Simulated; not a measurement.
# CuAu3 and its competing phases

The calculation used DFT PBE, scalar-relativistic, plane waves, PAW. All cells share a 420 eV cutoff and Γ-centred k meshes spaced about 0.3 Å⁻¹ or finer (0.25 for metals, 2π included). No spin polarisation.

Formation energies are uncorrected and refer to the elements' standard structures at the same level.

Temperature and zero-point effects are left out. The k mesh leaves some 4 meV/atom of noise in the energy of each metallic cell. These runs have no spin–orbit coupling, which can matter for Au.

The competitors are the elements and 3 reference phases of this chemical system (from databases or known types: Cu3Au, CuAu, CuAu3), relaxed at the same level; other known phases may be missing.

The candidate was reached from: ZrPt3 type (Pm-3m).

```cif
data_structure
_symmetry_space_group_name_H-M 'P 1'
_symmetry_Int_Tables_number 1
_cell_length_a 4.0460
_cell_length_b 4.0460
_cell_length_c 4.0460
_cell_angle_alpha 90.000
_cell_angle_beta 90.000
_cell_angle_gamma 90.000
_cell_volume 66.23
loop_
_atom_site_label
_atom_site_type_symbol
_atom_site_fract_x
_atom_site_fract_y
_atom_site_fract_z
_atom_site_occupancy
Cu1 Cu 0.00000 0.00000 0.00000 1
Au1 Au 0.00000 0.50000 0.50000 1
Au2 Au 0.50000 0.00000 0.50000 1
Au3 Au 0.50000 0.50000 0.00000 1
```

Question: Is it stable, and against what?

Answer: Too close to call. Its formation energy is -0.023 eV/atom. The lowest competing mixture at this composition is this:

```csv
phase,space group,source,share of atoms,ΔE_f (eV/atom)
Au,-,element,0.5000,-0.0026
CuAu,P4/mmm (No. 123),COD,0.5000,-0.054
```

The lowest database cell of Au (-0.0026) lies slightly below the reference, hence the non-zero entry.

The mixture lies at -0.028 eV/atom, and the candidate lies level with it within the noise. The same end was reached from a cell as deposited in COD. It has the Cu3Au (L1_2) type.
